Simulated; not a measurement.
**YSb: equation of state with r2SCAN**

Crystal: YSb.

```
CELL_PARAMETERS angstrom
0.00000 3.09500 3.09500
3.09500 0.00000 3.09500
3.09500 3.09500 0.00000
ATOMIC_POSITIONS crystal
Sb 0.00000 0.00000 0.00000
Y 0.50000 0.50000 0.50000
```

```
Program             : unnamed code
Task                : equation of state
Functional          : r2SCAN
Potentials or basis : all-electron LAPW, scalar-relativistic
Basis error allowed : 0.001 eV/atom
k mesh              : 8 × 8 × 8
Occupations         : fermi-dirac, width 0.05 eV
Spin                : no spin polarisation
```

```
Equilibrium volume                      : 29.93 Å³/atom
Bulk modulus                            : 63 GPa
Pressure derivative of the bulk modulus : 4.0
```

Energy against volume, from the lowest point:
```csv
volume (Å³/atom),energy (meV/atom)
27.868,30.86
28.461,14.83
29.054,4.73
29.647,0.00
30.240,0.11
30.833,4.64
31.426,13.15
```

All runs of the series together: 41 s on 1 thread of Intel(R) Xeon(R) 6975P-C (Granite Rapids) (shared host).

The run has no spin-orbit coupling, so splittings on Sb are missing. Zero-point motion and thermal expansion aren't in these numbers.
